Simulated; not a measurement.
# Calculated Sc-45 nuclear quadrupole resonance for MgScBO4

Cell: a Materials Project structure (computed, not necessarily an observed phase).

```cif
data_MgScBO4
_symmetry_space_group_name_H-M 'Pmc2_1'
_symmetry_Int_Tables_number 26
_cell_length_a 3.2624
_cell_length_b 9.5263
_cell_length_c 9.5424
_cell_angle_alpha 90.000
_cell_angle_beta 90.000
_cell_angle_gamma 90.000
loop_
_atom_site_label
_atom_site_type_symbol
_atom_site_symmetry_multiplicity
_atom_site_Wyckoff_symbol
_atom_site_fract_x
_atom_site_fract_y
_atom_site_fract_z
Mg1 Mg 2 b 0.5000 0.4418 0.0980
Mg3 Mg 2 b 0.5000 0.8187 0.1189
Sc5 Sc 2 a 0.0000 0.0567 0.9029
Sc7 Sc 2 a 0.0000 0.6675 0.8916
B9 B 2 b 0.5000 0.1281 0.1747
B11 B 2 a 0.0000 0.3739 0.8261
O13 O 2 b 0.5000 0.3657 0.5101
O15 O 2 a 0.0000 0.1320 0.4862
O17 O 2 b 0.5000 0.2591 0.2342
O19 O 2 a 0.0000 0.2410 0.7631
O21 O 2 b 0.5000 0.1150 0.0293
O23 O 2 a 0.0000 0.3898 0.9695
O25 O 2 b 0.5000 0.0027 0.2527
O27 O 2 a 0.0000 0.4956 0.7427
```

One atom of each set is listed.

Level of theory: DFT, PBE, plane waves and PAW, scalar-relativistic, 420 eV cutoff, Γ-centred 6×2×2 k-points, Fermi–Dirac smearing 0.02 eV.

Sc-45: I = 7/2, Q = -220.0 mb (year-2017 value). Static lattice, zero field.

Question: Predict the zero-field Sc-45 lines of each site.

Answer: For I = 7/2 and η = 0 the lines are |C_Q|/14 times 1, 2 and 3; η shifts the lowest up most. At large η the states mix, and weaker lines appear at sums of the main ones; lines under 5 % of the strongest are left out.

| site | atoms | V_zz (10²¹ V/m²) | C_Q (MHz) | η | line frequencies (MHz) |
| --- | --- | --- | --- | --- | --- |
| Sc5 | 2 | -5.62 | 29.9 | 0.49 | 3.48, 3.95, 6.24, 7.43 |
| Sc7 | 2 | 4.62 | -24.6 | 0.08 | 1.80, 3.50, 5.26 |

At Sc5 V_zz points along its shortest bond, to O (within 9°).

Run time: the run behind this (28 atoms in its input) took 64 s (wall time) on one thread of Arm Neoverse V2. Command: `dft run input.yaml --threads 1 --pin off --max-ram 2560MiB --backend cpu --events-out ev --progress --plain --runs-dir out`. The host was shared, and the program was a development build.
